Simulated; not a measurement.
The system is SrCu2As2.

```xyz
5
Lattice="-2.0928 2.0928 5.4109 2.0928 -2.0928 5.4109 2.0928 2.0928 -5.4109" Properties=species:S:1:pos:R:3 pbc="T T T"
Sr    0.0000    0.0000    0.0000
As    0.0000    0.0000    4.0070
As    0.0000    0.0000    6.8149
Cu    0.0000    2.0928    2.7055
Cu    2.0928    0.0000    2.7055
```

The cell is a database's computed one.

| Quantity | Value |
| --- | --- |
| Program | unnamed code |
| Task | relaxation of cell and atoms |
| Functional | PBEsol |
| Potentials or basis | built-in PAW |
| Cutoff | 420 eV (not typed: the program's choice for these potentials) |
| k mesh | 7 × 7 × 7 |
| Occupations | fermi-dirac, width 0.05 eV |
| Spin | no spin polarisation |

At the start: volume 18.96 Å³/atom.

Question: How do energy, volume and symmetry change on relaxing?

Answer: It ends after 7 steps and the volume is 18.45 Å³/atom (-2.7 %); space group I4/mmm (No. 139, to 0.05 Å).

The path:
| step | energy change (eV) | largest force (eV/Å) | volume (Å³) |
| --- | --- | --- | --- |
| 1 | 0.0000 | 0.0389 | 94.79 |
| 2 | -0.0215 | 0.1140 | 92.01 |
| 3 | -0.0236 | 0.0500 | 92.09 |
| 4 | -0.0249 | 0.0036 | 92.17 |
| 5 | -0.0249 | 0.0150 | 92.27 |
| 6 | -0.0249 | 0.0005 | 92.27 |
| 7 | -0.0243 | 0.0004 | 92.27 |

Final structure:
```
CELL_PARAMETERS angstrom
-2.05365 2.05365 5.46935
2.05365 -2.05365 5.46935
2.05365 2.05365 -5.46935
ATOMIC_POSITIONS crystal
Sr 0.00000 0.00000 0.00000
As 0.37071 0.37071 0.00000
As 0.62929 0.62929 0.00000
Cu 0.75000 0.25000 0.50000
Cu 0.25000 0.75000 0.50000
```

Caveat: the plane-wave basis is chosen anew once the cell has moved, so the energies of steps on either side of that aren't comparable; the PAW data sets come from PBE, with cores solved anew for the run's functional, which leaves a small shift of forces and pressure.

Run time: the PBEsol cell relaxation behind this (5 atoms in its input) took 36 s (wall time) on 2 threads of Arm Neoverse V2, with a peak memory of 0.48 GiB. The command was `dft run input.yaml --threads 2 --pin off --max-ram 5632MiB --backend cpu --events-out ev --progress --plain --runs-dir out`. The host was shared, so the time is rough. The program was a development build.
